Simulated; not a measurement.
A sound run on GaNi (Pm-3m), parallel moments (DFT, r2SCAN, PAW with the program's default frozen-core files, scalar-relativistic):

```yaml
crystal:
  lattice:
    - [2.886, 2.886, 0.0]
    - [2.886, 0.0, 2.886]
    - [2.886, 0.0, -2.886]
  atoms:
    - { symbol: Ga, position: [0.0, 0.0, 0.0] }
    - { symbol: Ga, position: [0.0, 0.5, 0.5] }
    - { symbol: Ni, position: [0.5, 0.25, 0.75], spin: 1.5 }
    - { symbol: Ni, position: [0.5, 0.75, 0.25], spin: 1.5 }
magnetization:
  spin_polarized: true
kpoints:
  mp_grid: { grid: [10, 10, 10] }
scf:
  occupations: { method: fermi_dirac, width: 0.05 }
  lower_state_search: "off"
hamiltonian:
  xc: r2scan
  pseudopotentials: { kind: paw }
output:
  forces: true
  stress: true
  eigenvalues: true
  populations: true
```

It converged in 20 iterations. The moments died out: the run ends unmagnetised. Pressure -1.35 GPa.

The input is then changed, output keys apart:

```diff
+  algorithm: density_mixing
+basis:
+  ecutrho_ratio: 12
```

Task: How does the run end?

Result: The run converged. Free energy -19272.5589 eV against -19272.5589 eV, cell moment 0.00 μB, pressure -1.35 GPa. The change did no harm here: the energy is that of the sound run to 1 meV per atom.
```
Engine: dft
Pseudopotentials: kind: paw
Pseudopotential: Ga, paw, valence charge 13, recommended cutoff 500 eV (meta_gga), Ga.paw
Pseudopotential: Ni, paw, valence charge 18, recommended cutoff 500 eV (meta_gga), Ni.paw
Functional definition: r2SCAN
  parameter k0 = 0.174
  parameter k1 = 0.065
  parameter a1 = 4.9479
  exchange = r2scan_x(k0 = k0, k1 = k1, a1 = a1)
  correlation = r2scan_c
Crystal: 4 atoms, lattice volume = 48.075 Å³
Basis set: ecut = 500 eV, 1243 PW (Γ), exchange–correlation on 216×216×216 points (64 copies of the dense FFT grid, shifted against one another)
Bands: 39, of which v1, the nominal top of the filled ones, is band 31 counted from 1 (30 counted from 0)
Symmetry: 96 space group operations
Space group: Pm-3m (ITA 221), of the structure as read, at distance tolerance 3.6e-5 Å
Magnetic group: BNS 221.92 (UNI 1594), of the structure as read, at distance tolerance 3.6e-5 Å
k-points: 47 of 1000
Non-local potential: Ga, projectors of the file, l = 0: 2, l = 1: 2, l = 2: 3, l = 3: 1
[...]
--- Stress (GPa, compression-positive) ---
       -1.350546       0.000000       0.000000
       -0.000000      -1.350546       0.000000
        0.000000       0.000000      -1.350546
  P = ⅓ Tr σ = -1.3505 GPa (-13.505 kbar)
--- Band table (eV; the first three rows and the last of 94) ---
  k-point 0 ↑: bands = ["-90.2957", "-90.2913", "-49.2517", "-49.2517", "-49.2517", "-49.2323", "-49.2323", "-49.2323", "0.7139", "0.7139", "0.7973", "0.7973", "0.7973", "1.0694", "1.0694", "1.0694", "1.2291", "1.2291", "3.7647", "12.0933", "12.0933", "12.0933", "13.5222", "13.5222", "15.1078", "15.1078", "15.1078", "15.5846", "15.5846", "17.4704", "20.1097", "20.1097", "20.1097", "20.7700", "20.7 …
  k-point 1 ↑: bands = ["-90.2955", "-90.2914", "-49.2513", "-49.2513", "-49.2513", "-49.2328", "-49.2328", "-49.2328", "0.7260", "0.7260", "0.7998", "0.8050", "0.8050", "1.0641", "1.0641", "1.0658", "1.2154", "1.2154", "3.9117", "11.8178", "12.1650", "12.1650", "13.5215", "13.5215", "15.0243", "15.0694", "15.0694", "15.4962", "15.4962", "17.5048", "18.6037", "19.5882", "19.5882", "21.4407", "21.4 …
  k-point 2 ↑: bands = ["-90.2952", "-90.2917", "-49.2500", "-49.2499", "-49.2499", "-49.2343", "-49.2342", "-49.2342", "0.7610", "0.7610", "0.8099", "0.8269", "0.8269", "1.0484", "1.0484", "1.0515", "1.1762", "1.1762", "4.3514", "11.0565", "12.3708", "12.3708", "13.5226", "13.5226", "14.8067", "14.9543", "14.9543", "15.2593", "15.2593", "16.4156", "18.5591", "19.1122", "19.1122", "20.7162", "20.7 …
  k-point 46 ↓: bands = ["-90.2936", "-90.2931", "-49.2557", "-49.2549", "-49.2459", "-49.2387", "-49.2298", "-49.2292", "0.8051", "0.8186", "0.8438", "0.8791", "0.9599", "0.9631", "1.0023", "1.0382", "1.0440", "1.1217", "8.6126", "9.2042", "9.9499", "10.9236", "13.7621", "13.9187", "14.0396", "14.0530", "14.3897", "14.5261", "14.8228", "14.9569", "15.8067", "15.8719", "20.0414", "21.5039", "22.21 …
--- Löwdin populations: 4 sites ---
  site symbol       q [e]    m [muB]
     0     Ga     13.4628     0.0000
     1     Ga     13.4628     0.0000
     2     Ni     17.4088    -0.0000
     3     Ni     17.4088    -0.0000
  spilling = 0.004143 (of n_electrons = 62.000000)
```

Time and hardware: two timed runs behind this (inputs of 4 atoms) took 29 s of wall time each, on 2 threads of Intel Xeon Platinum 8375C (Ice Lake). Launch command: `dft run input.yaml --threads 2 --pin off --max-ram 6144MiB --backend cpu --events-out ev --progress --plain --runs-dir out`. The hosts were shared, so the times are rough. The program was a development build.
